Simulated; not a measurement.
# Gd₂CuO₄

Level of theory: DFT, PBE, scalar-relativistic, collinear spin; plane waves to 420 eV with PAW datasets, 10×10×10 k-mesh, Gaussian smearing of 0.05 eV. The datasets are the program's generated set soft_2.

```yaml
crystal:
  lattice:
    - [-1.95398, 1.95398, 5.98681]
    - [1.95398, -1.95398, 5.98681]
    - [1.95398, 1.95398, -5.98681]
  atoms:
    - { symbol: Gd, position: [0.34898, 0.34898, 0.00000] }
    - { symbol: Gd, position: [0.65102, 0.65102, 0.00000] }
    - { symbol: Cu, position: [0.00000, 0.00000, 0.00000] }
    - { symbol: O, position: [0.75000, 0.25000, 0.50000] }
    - { symbol: O, position: [0.25000, 0.75000, 0.50000] }
    - { symbol: O, position: [0.50000, 0.00000, 0.50000] }
    - { symbol: O, position: [0.00000, 0.50000, 0.50000] }
```

The chain of runs began from a cell as deposited in COD, expanded in volume.

Magnetic state: antiferromagnetic, site spin moments Gd 6.78, -6.78 μB.

Cell and atoms are those of this level's equilibrium.

Path: Γ–X–P–N–Γ–M–S | S0–Γ | X–R | G–M, with Γ = (0.000, 0.000, 0.000), X = (0.000, 0.000, 0.500), P = (0.250, 0.250, 0.250), N = (0.000, 0.500, 0.000), M = (0.500, 0.500, -0.500), S = (0.277, 0.723, -0.277), S0 = (-0.277, 0.277, 0.277), R = (-0.053, 0.053, 0.500), G = (0.500, 0.500, -0.053) in reciprocal vectors of the calculation's cell.

Q: Is it a metal or an insulator, and if it has a gap, where are the band edges on this path?

A: A metal: bands cross the Fermi level.

Levels between -3 and 5 eV from the Fermi level at the path's named points (both spins alike):
| point | below E_F (eV) | above E_F (eV) |
| --- | --- | --- |
| Γ | -2.85 -2.48 -2.47 -2.46 -2.41 -2.41 -2.22 -2.22 -2.17 -2.10 -2.08 -2.08 -1.70 -1.56 -1.52 -1.52 -1.41 -0.60 -0.60 | 2.60 2.99 3.10 3.10 3.15 3.15 3.19 3.31 4.51 |
| X | -2.62 -2.44 -2.42 -2.23 -2.20 -2.19 -2.16 -1.65 -1.26 -1.16 -1.14 -1.00 -0.88 -0.68 -0.62 -0.31 | 2.25 2.60 3.01 3.01 3.02 3.11 3.12 3.38 3.56 4.94 |
| P | -2.62 -2.43 -2.43 -2.24 -2.20 -2.20 -2.14 -1.66 -1.26 -1.15 -1.15 -1.00 -0.89 -0.65 -0.65 -0.31 | 2.25 2.60 3.00 3.02 3.02 3.12 3.12 3.38 3.55 |
| N | -2.87 -2.85 -2.72 -2.57 -2.49 -2.44 -2.36 -2.27 -2.17 -2.08 -1.94 -1.87 -1.79 -1.74 -1.35 -1.23 -0.66 -0.46 -0.36 | 2.91 3.01 3.06 3.07 3.12 3.13 3.23 4.89 |
| M | -2.49 -2.49 -2.46 -2.35 -2.21 -2.21 -2.17 -2.16 -2.09 -2.09 -1.71 -1.65 -1.18 -1.18 -0.78 -0.78 -0.76 | 2.90 2.99 3.12 3.12 3.13 3.13 3.21 4.00 4.89 |
| S and S0 | -2.94 -2.75 -2.72 -2.61 -2.57 -2.45 -2.33 -2.27 -2.17 -2.05 -1.96 -1.91 -1.76 -1.72 -1.39 -1.24 -0.67 -0.43 -0.39 | 2.91 3.02 3.06 3.08 3.13 3.13 3.23 4.93 |
| R and G | -2.63 -2.45 -2.41 -2.23 -2.20 -2.20 -2.14 -1.67 -1.38 -1.20 -1.13 -0.95 -0.90 -0.71 -0.64 -0.37 | 2.14 2.64 3.01 3.02 3.02 3.11 3.12 3.37 3.59 4.88 |

Without a U the 4f levels of Gd lie too near the Fermi level, so their share of the states there, and what hangs on it, is overstated. For elements this heavy, spin–orbit coupling would shift levels and gaps; it isn't included here. The run wasn't fully tested for a lower electronic state. Site moments are of spin, integrated over atomic spheres.

Timing: the run behind this (7 atoms in its input, 2 SCF iterations) took 3.3 min of wall time on 4 threads of Arm Neoverse V1, with a peak memory of 2.2 GiB. The command was `dft run input.yaml --threads 4 --pin off --max-ram 8192MiB --backend cpu --events-out ev --progress --plain --runs-dir out`. The host was shared, and the program was a development build.
